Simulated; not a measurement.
## MgSe: distorted cells

All numbers below come from DFT PBEsol, scalar-relativistic, plane waves, PAW.

Plane waves to 420 eV, a k mesh through Γ of 9×9×4 on the computed 4-atom cell and Gaussian smearing (0.02 eV); no spin polarisation.

Reference cell:

```
Mg Se
1.0
     4.22147    0.00000    0.00000
    -2.11073    3.65590    0.00000
     0.00000    0.00000    6.81672
Mg Se
2 2
Direct
  0.66667 0.33333 0.49831
  0.33333 0.66667 0.99831
  0.66667 0.33333 0.87669
  0.33333 0.66667 0.37669
```

Each variant moves atoms of this cell by the vectors given, if any (Å), and then applies a symmetric strain (tensor components, Cartesian axes). The reference cell isn't relaxed at this level. Energies are per atom at zero smearing, counted from the lowest variant. Pressure is positive in compression.

1. strain (xx yy zz yz xz xy, %) 4.16 4.16 1.16 0.00 0.00 0.00; moves: Mg1 (0.000, 0.000, -0.100); Mg2 (0.000, 0.000, -0.100); Se3 (0.000, 0.000, 0.100); Se4 (0.000, 0.000, 0.100)
2. strain (xx yy zz yz xz xy, %) 3.29 3.29 -5.71 0.00 0.00 0.00; moves: Mg1 (0.000, 0.000, 0.060); Mg2 (0.000, 0.000, 0.060); Se3 (0.000, 0.000, -0.060); Se4 (0.000, 0.000, -0.060)
3. no strain; moves: Mg1 (0.034, -0.082, 0.015)
4. strain (xx yy zz yz xz xy, %) 0.41 0.41 -1.09 0.00 0.00 0.00; moves: Mg1 (0.000, 0.000, -0.060); Mg2 (0.000, 0.000, -0.060); Se3 (0.000, 0.000, 0.060); Se4 (0.000, 0.000, 0.060)
5. strain (xx yy zz yz xz xy, %) 5.38 5.38 -3.62 0.00 0.00 0.00; moves: Mg1 (0.000, 0.000, -0.030); Mg2 (0.000, 0.000, -0.030); Se3 (0.000, 0.000, 0.030); Se4 (0.000, 0.000, 0.030)
6. strain (xx yy zz yz xz xy, %) -3.31 -3.31 -1.81 0.00 0.00 0.00; moves: Mg1 (0.000, 0.000, -0.012); Mg2 (0.000, 0.000, 0.031); Se3 (0.000, 0.000, 0.130); Se4 (0.000, 0.000, -0.149)

```csv
result,ΔE (meV/atom),P (GPa),largest force (eV/Å),gap on mesh (eV)
A,3.6,-0.10,0.34,2.33
B,50.0,-3.79,0.39,1.82
C,34.3,-2.93,0.29,2.04
D,108.4,1.48,1.87,2.52
E,73.0,5.12,1.69,2.85
F,0.0,-0.18,0.45,2.50
```

Which variant gave which result?

A is 4, B is 1, C is 5, D is 2, E is 6, F is 3.

An odd mesh misses points on the zone edge, so a gap read on it can be too wide.

This wurtzite form isn't the usual stable structure of the compound.

Run times: 6 timed runs behind this (PBEsol single point; inputs of 4 atoms) took 20 to 85 s of wall time each (median 24 s), on one thread (processor not recorded). Launch command: `dft run input.yaml --threads 1 --pin off --max-ram 1331MiB --backend cpu --events-out ev --progress --plain --runs-dir out`. The program was a development build.
